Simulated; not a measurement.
**Where the states of Te2Rh lie**

```
CELL_PARAMETERS angstrom
3.92000 0.00000 0.00000
-1.96000 3.39482 0.00000
0.00000 0.00000 5.41000
ATOMIC_POSITIONS crystal
Te 0.33333 0.66667 0.25000
Te 0.66667 0.33333 0.75000
Rh 0.00000 0.00000 0.00000
```

The cell is COD entry 9009118, as deposited and not checked against the literature; nothing was relaxed. Its inner coordinates are ideal values, not refined ones.

Spin polarisation is left out, and whether a magnetic state lies lower isn't shown here.

Spin–orbit coupling is left out, though it moves levels of the heavy atoms by tenths of an eV or more.

Theory: DFT, PBE, all-electron LAPW, scalar-relativistic.

Settings: a Γ-centred 10×10×6 k mesh, Fermi–Dirac smearing of 0.03 eV, basis error target 1 meV/atom, no spin polarisation.

Q: Where is the centre of the filled Rh 4d states between -14 eV and the top of the filled states?

A: -2.76 eV from the Fermi level.

Q: Tabulate the density of states.

A: States per eV and cell, averaged over 0.6 eV, from -5.8 to 3.6 eV, with energies (bin centres) from the Fermi level; empty bins are left out. The partial columns, the largest 4 alone, are projections on Löwdin-orthogonalised atomic shells (those that the program's projection atoms carry: the occupied ones and, for some elements, an empty d or f shell; other empty shells have no column), summed over atoms of an element. Weights on diffuse s and p shells depend on that basis and aren't pure angular character.
| E (eV) | total | Te 5p | Rh 4d | Te 5s | Rh 5s |
| --- | --- | --- | --- | --- | --- |
| -5.6 | 1.33 | 0.93 | 0.26 | 0.03 | 0.09 |
| -5.0 | 2.80 | 1.95 | 0.67 | 0.06 | 0.10 |
| -4.4 | 2.79 | 1.46 | 1.18 | 0.07 | 0.05 |
| -3.8 | 3.35 | 1.55 | 1.61 | 0.10 | 0.07 |
| -3.2 | 3.02 | 1.47 | 1.34 | 0.09 | 0.07 |
| -2.6 | 3.30 | 1.17 | 1.99 | 0.07 | 0.03 |
| -2.0 | 3.24 | 0.96 | 2.15 | 0.03 | 0.05 |
| -1.4 | 4.10 | 1.17 | 2.72 | 0.07 | 0.08 |
| -0.8 | 2.79 | 1.43 | 1.21 | 0.06 | 0.03 |
| -0.2 | 1.99 | 1.28 | 0.60 | 0.04 | 0.01 |
| 0.4 | 0.85 | 0.61 | 0.19 | 0.02 | 0.00 |
| 1.0 | 0.87 | 0.51 | 0.28 | 0.04 | 0.01 |
| 1.6 | 1.95 | 1.09 | 0.66 | 0.09 | 0.02 |
| 2.2 | 2.27 | 1.46 | 0.63 | 0.05 | 0.02 |
| 2.8 | 1.99 | 1.34 | 0.52 | 0.03 | 0.01 |
| 3.4 | 0.01 | 0.01 | 0.00 | 0.00 | 0.00 |

Run time: the run behind this (3 atoms in its input) took 68 s of wall time on one thread (processor not recorded). The program was a development build.
